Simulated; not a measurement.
## CsH: the effect of functional

Crystal: CsH.

```xyz
2
Lattice="0.0000 3.2300 3.2300 3.2300 0.0000 3.2300 3.2300 3.2300 0.0000" Properties=species:S:1:pos:R:3 pbc="T T T"
Cs    0.0000    0.0000    0.0000
H     3.2300    3.2300    3.2300
```

The cell isn't the ideal one: volume scaled by 1.04.

Alike in all runs:

- Program: an electronic-structure code
- Task: single point
- Potentials or basis: all-electron LAPW, scalar-relativistic
- Basis error allowed: 0.001 eV/atom
- k mesh: 7 × 7 × 7
- Occupations: fermi-dirac, width 0.05 eV
- Spin: no spin polarisation

```tsv
functional	cutoff	gap on the mesh (eV)	pressure (GPa)
LDA	96 eV (chosen from the basis error)	2.27	-1.5
PBEsol	97 eV (chosen from the basis error)	2.44	-0.8
r2SCAN	97 eV (chosen from the basis error)	?	?
```

What does the run with functional r2SCAN give?

gap on the mesh 2.94 eV; pressure -0.3 GPa.

Caveats: spin-orbit coupling is left out, which moves the levels of the heavy elements; an odd mesh through Γ misses points on the zone boundary, where band edges often lie.

Wall times with 2 atoms in the input: LDA single point, 2.3 s; PBEsol single point, 2.8 s; r2SCAN single point, 3.5 s. They ran on one thread of AMD EPYC 7R43 (Zen 3). Each time covers all that its run computed. The hosts were shared with other jobs. The program was a development build.
